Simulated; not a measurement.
## NiO2: the effect of functional

NiO2:

```
CELL_PARAMETERS angstrom
2.38794 -1.37833 0.00000
2.38794 1.37833 0.00000
-1.57451 0.00000 4.43293
ATOMIC_POSITIONS crystal
Ni 0.00000 0.00000 0.00000
O 0.26200 0.26200 0.76900
O 0.73800 0.73800 0.23100
```

The cell isn't the ideal one: volume scaled by 0.94.

Alike in all runs:

* Program: an electronic-structure code
* Task: single point
* Potentials or basis: all-electron LAPW, scalar-relativistic
* Cutoff: 436 eV (chosen from the basis error)
* Basis error allowed: 0.002 eV/atom
* k mesh: 11 × 11 × 6
* Occupations: fermi-dirac, width 0.05 eV
* Spin: collinear spin, ferromagnetic start
* Starting moments: [1.0, 0.0, 0.0] μB

| functional | gap on the mesh (eV) | pressure (GPa) | largest force (eV/Å) |
| --- | --- | --- | --- |
| LDA | 0.67 | -14.2 | 1.84 |
| PBEsol | ? | ? | ? |
| r2SCAN | 1.22 | -7.9 | 1.61 |

What does the run with functional PBEsol give?

gap on the mesh 0.74 eV; pressure -7.3 GPa; largest force 1.51 eV/Å.

Caveats: an odd mesh through Γ misses points on the zone boundary, where band edges often lie; forces of over 1 eV/Å show positions far from the minimum, so gaps and moduli don't describe the material at rest; the starting moments weren't kept.

Runs at the PBE level aren't shown here.

Wall times with 3 atoms in the input: PBEsol single point, 62 s; LDA single point, 69 s; r2SCAN single point, 84 s. They ran on 4 threads of Intel Xeon at 2.7 GHz. Launch command: `dft run input.yaml --threads 4 --pin off --max-ram 12288MiB --backend cpu --events-out ev --progress --plain --runs-dir out`. This isn't a like-for-like benchmark. The hosts were shared with other jobs. The program was a development build.
